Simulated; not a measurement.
This script makes an equation of state with a fit of HgTe, space group P3_221 with the DFT code, driven from Python.

`hgte_eos.py`
```python
# -*- coding: utf-8 -*-
"""Energy against volume for HgTe, with a fit."""

import dft as az
import numpy as np
from scipy.optimize import curve_fit

VECTORS = np.array([
    [4.662926, 0.0, 0.0],
    [-2.331463, 4.038212, 0.0],
    [0.0, 0.0, 10.408003],
])
SITES = [
    ("Hg", (0.688319, 0.688319, 0.0)),
    ("Hg", (0.311681, 0.0, 2 / 3)),
    ("Hg", (0.0, 0.311681, 1 / 3)),
    ("Te", (0.513717, 0.513717, 0.5)),
    ("Te", (0.486283, 0.0, 1 / 6)),
    ("Te", (0.0, 0.486283, 5 / 6)),
]


def make_crystal(cell):
    crystal = az.Crystal(lattice=az.Lattice.of(cell))
    for symbol, position in SITES:
        crystal = crystal.atom(symbol, position)
    return crystal

def vinet(v, e0, v0, b0, b1):
    eta = (v / v0) ** (1 / 3)
    return e0 + 2 * b0 * v0 / (b1 - 1) ** 2 * (2 - (5 + 3 * b1 * (eta - 1) - 3 * eta) * np.exp(-1.5 * (b1 - 1) * (eta - 1)))

# uniform scaling of the cell
volumes, energies = [], []
for scale in np.linspace(0.9, 1.1, 9):
    cell = VECTORS * scale ** (1 / 3)
    model = (
        make_crystal(cell).calculation()
        .pseudopotentials("paw")
        .basis(550)
        .functional("r2scan")
        .occupations("fixed")
        .kpoints(6, 6, 2)
    )
    data = model.run(threads=1, backend="cpu").report
    volumes.append(abs(np.linalg.det(cell)) / len(SITES))
    energies.append(data["free_energy_ev"] / len(SITES))
    print(f"V = {volumes[-1]:8.4f} A^3/atom  F = {energies[-1]:.5f} eV/atom")

guess = (min(energies), volumes[int(np.argmin(energies))], 0.5, 4.5)
(e0, v0, b0, b1), _ = curve_fit(vinet, np.array(volumes), np.array(energies), p0=guess, maxfev=20000)
print(f"Vinet fit: V0 = {v0:.4f} A^3/atom, B0 = {160.21766 * b0:.1f} GPa, B1 = {b1:.2f}")
print("largest residual", round(1000 * float(np.abs(vinet(np.array(volumes), e0, v0, b0, b1) - energies).max()), 3), "meV/atom")
```

Its results, one of them left out:

| V (Å³/atom) | F less the lowest row shown (meV/atom) |
| --- | --- |
| 29.397 | ? |
| 30.214 | 27.57 |
| 31.030 | 11.22 |
| 31.847 | 2.39 |
| 32.664 | 0.00 |
| 33.480 | 3.15 |
| 34.297 | 11.05 |
| 35.113 | 23.01 |
| 35.930 | 38.46 |

What is the missing energy at 29.397 Å³ an atom?

A third-order Birch-Murnaghan fit, E = E0 + (9 V0 B0 / 16) [(t - 1)³ B' + (t - 1)² (6 - 4t)] with t = (V0/V)^(2/3), through the 8 rows shown gives V0 = 32.587 Å³, B0 = 43.9 GPa, B' = 5.11 and E0 = -0.02 meV. At V = 29.397 Å³, t = 1.07108, and the fit extrapolates to 52.69 meV. The run gave 52.66 meV, a miss of 0.03 meV.

Shape and fractional positions are held along the curve, so the bulk modulus is an upper value where they are free to relax. For a gap this small the mesh is coarse, and bands can meet between its points. Spin-orbit coupling, which matters for elements this heavy, is left out. The structure comes from a database of computed cells and needn't be a stable or known phase. Finished in 6.8 min on 1 thread of Arm Neoverse N1, on a shared host, peak memory 1 GiB.
